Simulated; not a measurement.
MgF2 from a database structure, 6 atoms and 48 valence electrons in a cell of about 65 Å³, was run 14 times, each time on 4 threads of Arm Neoverse V2, on a shared host. The times are single readings and vary with the host's load.

```csv
run,k mesh,irreducible k,cutoff (eV),plane waves,bands,SCF iterations,wall time,peak host memory (GiB)
"relaxation, PBE",6×6×8,80,420,1315,30,40,11 s,0.43
"relaxation, r2SCAN",6×6×8,80,500,1679,30,35,22 s,0.59
"bands, PBE",6×6×8,80,420,1259,29,6,2.6 s,0.4
"single point, r2SCAN",6×6×8,80,500,1679,29,6,4.7 s,0.56
"single point, HSE06",4×4×6,36,420,1259,29,12,27 s,1.6
"single point, PBE0",4×4×6,36,420,1259,29,13,27 s,1.6
"single point, LDA",6×6×8,80,420,1259,29,6,2 s,0.39
"relaxation, PBEsol",6×6×8,80,420,1259,30,33,9.4 s,0.43
"Γ phonons, PBEsol",4×4×8,68,420,1259,30,8,33 s,0.76
"field response, r2SCAN",4×4×8,68,500,1679,30,8,40 s,1.1
"field response, PBE",4×4×8,68,420,1259,30,8,16 s,0.66
"single point, DDH-PBE0",4×4×6,36,420,1259,29,18,43 s,1.6
"relaxation, LDA",6×6×8,80,420,1203,30,43,12 s,0.42
"single point, r2SCANh",4×4×6,36,500,1679,29,11,44 s,2.1
```

The slowest run (single point, r2SCANh) took about 21 times as long as the quickest (single point, LDA).
